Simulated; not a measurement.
Ta2O5:

```
Ta O
1.0
     3.67700    0.00000    0.00000
     0.00000    3.89700    0.00000
     0.00000    0.00000    6.21700
Ta O
2 5
Direct
  0.00000 0.00000 0.00000
  0.50000 0.00000 0.50000
  0.00000 0.50000 0.00000
  0.50000 0.00000 0.00000
  0.50000 0.50000 0.50000
  0.00000 0.00000 0.68100
  0.00000 0.00000 0.31900
```

| Quantity | Value |
| --- | --- |
| Program | unnamed code |
| Task | relaxation of cell and atoms |
| Functional | r2SCAN |
| Potentials or basis | built-in PAW |
| Cutoff | 500 eV (not typed: the program's choice for these potentials) |
| k mesh | 7 × 7 × 5 |
| Occupations | fermi-dirac, width 0.05 eV |
| Spin | no spin polarisation |
| Hubbard terms | Ta d U = 6.2 eV |

At the start: volume 12.73 Å³/atom.

Task: Where does the relaxation end?

Result: It ends after 6 steps and the volume is 13.24 Å³/atom (+4.0 %); space group Pmmm (No. 47, to 0.05 Å).

The path:
```tsv
step	energy change (eV)	largest force (eV/Å)	volume (Å³)
1	0.0000	0.8617	89.09
2	-0.2102	0.6904	92.73
3	-0.2245	0.0232	92.64
4	-0.2258	0.0034	92.64
5	-0.2258	0.0001	92.67
6	-0.2276	0.0007	92.67
```

Final structure:
```yaml
crystal:
  lattice:
    - [3.68078, 0.00000, 0.00000]
    - [0.00000, 3.86753, 0.00000]
    - [0.00000, 0.00000, 6.50950]
  atoms:
    - { symbol: Ta, position: [0.00000, 0.00000, 0.00000] }
    - { symbol: Ta, position: [0.50000, 0.00000, 0.50000] }
    - { symbol: O, position: [0.00000, 0.50000, 0.00000] }
    - { symbol: O, position: [0.50000, 0.00000, 0.00000] }
    - { symbol: O, position: [0.50000, 0.50000, 0.50000] }
    - { symbol: O, position: [0.00000, 0.00000, 0.67979] }
    - { symbol: O, position: [0.00000, 0.00000, 0.32021] }
```

Caveat: the plane-wave basis is chosen anew once the cell has moved, so the energies of steps on either side of that aren't comparable; the PAW data sets come from PBE, with cores solved anew for the run's functional, which leaves a small shift of forces and pressure.

Run time: the r2SCAN+U cell relaxation behind this (7 atoms in its input) took 37 s of wall time on 4 threads of Arm Neoverse V1, with a peak memory of 0.78 GiB. The command was `dft run input.yaml --threads 4 --pin off --max-ram 11264MiB --backend cpu --events-out ev --progress --plain --runs-dir out`. The host was shared, and the program was a development build.
